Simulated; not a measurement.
Crystal: Fe2Si.

```
Fe Si
1.0
    -1.34748    1.34748    4.45257
     1.34748   -1.34748    4.45257
     1.34748    1.34748   -4.45257
Fe Si
2 1
Direct
  0.66037 0.66037 0.00000
  0.33963 0.33963 0.00000
  0.00000 0.00000 0.00000
```

The cell comes from a database or a generator and needn't be the stable form of this composition.

Base run:

```yaml
Program: an electronic-structure code
Functional: PBEsol
Potentials_or_basis: built-in PAW
Cutoff: "420 eV (not typed: the program's choice for these potentials)"
k_mesh: 11 × 11 × 11
Occupations: fermi-dirac, width 0.05 eV
Spin: collinear spin, ferromagnetic start
Starting_moments: "[4.5, 4.5, 0.0] μB"
Fixed_moment: 9 μB
```

Its results: pressure 85.8 GPa; site moments Fe +3.65; Si +0.57 μB; largest force 1.952 eV/Å.

After a change of settings the same cell gave: pressure -11.2 GPa; site moments Fe +0.80; Si -0.04 μB; largest force 0.134 eV/Å. Which change was it?
A. fixed moment from 9 μB to 12 μB; moments at the start from [4.5, 4.5, 0.0] to [6.0, 6.0, 0.0]
B. fixed moment from 9 μB to 7.5 μB; moments at the start from [4.5, 4.5, 0.0] to [3.75, 3.75, 0.0]
C. fixed moment from 9 μB to 3 μB; moments at the start from [4.5, 4.5, 0.0] to [1.5, 1.5, 0.0]
D. fixed moment from 9 μB to 1.5 μB; moments at the start from [4.5, 4.5, 0.0] to [0.75, 0.75, 0.0]

D.

Caveats: the total moment is fixed, so each spin has its own Fermi level; the PAW data sets come from PBE, with cores solved anew for the run's functional, which leaves a small shift of forces and pressure; the thresholds are loose for stress; the pressure on the cell as given is tens of GPa (some runs); forces of over 1 eV/Å show positions far from the minimum, so gaps and moduli don't describe the material at rest (some runs).

Time and hardware: 7 timed runs behind this (PBEsol single point; inputs of 3 atoms) needed 6.7 to 12 s of wall time each (median 8.7 s), on 2 threads of Arm Neoverse V1. Launch command: `dft run input.yaml --threads 2 --pin off --max-ram 5632MiB --backend cpu --events-out ev --progress --plain --runs-dir out`. The hosts were shared, so the times are rough. The program was a development build.
